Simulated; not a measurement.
**HgTe: how settings move the results**

One table from this session's results is given with a row withheld; the runs are named, their logs left out.

Method: DFT PBEsol, scalar-relativistic, plane waves, PAW.

## The system as given

The structure is trigonal, space group P3_121 (No. 152). Conventional cell: a = 4.655 Å, b = 4.655 Å, c = 10.423 Å, α = 90.00°, β = 90.00°, γ = 120.00°. Hg (site symmetry 2) is surrounded by 2 Te at 2.72 Å. Te (site symmetry 2) is surrounded by 2 Hg at 2.72 Å.

As a file:

```cif
data_structure
_symmetry_space_group_name_H-M 'P3_121'
_symmetry_Int_Tables_number 152
_cell_length_a 4.6554
_cell_length_b 4.6554
_cell_length_c 10.4232
_cell_angle_alpha 90.000
_cell_angle_beta 90.000
_cell_angle_gamma 120.000
_cell_volume 195.64
loop_
_atom_site_label
_atom_site_type_symbol
_atom_site_symmetry_multiplicity
_atom_site_Wyckoff_symbol
_atom_site_fract_x
_atom_site_fract_y
_atom_site_fract_z
_atom_site_occupancy
Hg1 Hg 3 a 0.31614 0.31614 0.00000 1
Te1 Te 3 b 0.48557 0.48557 0.50000 1
```

The structure comes from the Materials Project (structure only); it is used as listed.

The first run:

input.yaml reads:

```yaml
crystal:
  lattice:
    - [4.6554375016, 0.0, 0.0]
    - [-2.3277187508, 4.0317271421, 0.0]
    - [0.0, 0.0, 10.42318864]
  atoms:
    - { symbol: Hg, position: [0.31614153, 0.31614153, 0.0] }
    - { symbol: Hg, position: [0.0, 0.68385847, 0.66666667] }
    - { symbol: Hg, position: [0.68385847, 0.0, 0.33333333] }
    - { symbol: Te, position: [0.48557095, 0.48557095, 0.5] }
    - { symbol: Te, position: [0.0, 0.51442905, 0.16666667] }
    - { symbol: Te, position: [0.51442905, 0.0, 0.83333333] }
basis:
  ecutwfc: 420
kpoints:
  mp_grid: { grid: [6, 6, 2] }
hamiltonian:
  xc: pbesol
scf:
  occupations: { method: gaussian, width: 0.1 }
output:
  forces: true
  stress: true
  eigenvalues: true
```

Started as:

```console
$ dft run input.yaml --threads 1 --pin off --max-ram 2560MiB --backend cpu --events-out ev --progress --plain --runs-dir out
```

Steps of the session up to this table: Probe: one point at the start; The base run, for reference; Plane-wave cutoff: 150 eV; Plane-wave cutoff set to 200 eV; Plane-wave cutoff: 250 eV; Plane-wave cutoff: 300 eV; Plane-wave cutoff set to 350 eV; Plane-wave cutoff set to 380 eV; Plane-wave cutoff: 460 eV; Plane-wave cutoff set to 520 eV; Plane-wave cutoff set to 600 eV; Plane-wave cutoff: 700 eV; Plane-wave cutoff set to 850 eV.

One table of the session follows, with a row left open; its other results are not shown here.

It belongs to the step «The sweep of the plane-wave cutoff side by side». 

```
cutoff (eV)  ΔE (meV/atom)  pressure (GPa)  largest change of a force component (eV/Å)  gap on the mesh (eV)
        150          55243            0.28                                       1.067                 0.668
        200           8898           -2.75                                       0.177                 0.489
        250           1142           -1.53                                       0.052                 0.589
        300           93.7           -1.62                                       0.023                 0.602
        350           4.97           -1.69                                       0.002                 0.606
        380           2.28           -1.70                                       0.001                 0.606
        420           1.55           -1.70                                       0.001                 0.606
        460           0.72           -1.70                                       0.001                 0.606
        520           0.28           -1.71                                       0.000                 0.606
        600              ?               ?                                           ?                     ?
        700           0.04           -1.71                                       0.000                 0.606
        850           0.00           -1.71                                       0.000                 0.606
```

**Question.** Estimate the row for cutoff (eV) = 600.

Worked estimate for «ΔE (meV/atom)». A straight line through the neighbours (520, 0.28) and (700, 0.04) gives 0.28 + (0.04 − 0.28) × (600 − 520) / (700 − 520) = 0.17; a parabola fitted to 4 rows on both sides gives 0.15.

As computed: ΔE (meV/atom): 0.13; pressure (GPa): -1.71; largest change of a force component (eV/Å): 0.000; gap on the mesh (eV): 0.606. In «ΔE (meV/atom)» the line misses by +0.04 and the parabola by +0.02.

To keep in mind: The settings are coarse, so take the values as rough. Warnings in the runs' records: cutoff below recommended.

Cost: 13 of the runs behind this (PBEsol single point; inputs of 6 atoms) took 9 to 96 s of wall time each (median 27 s), on one thread of Arm Neoverse V1. The hosts were shared with other jobs. The program was a development build.
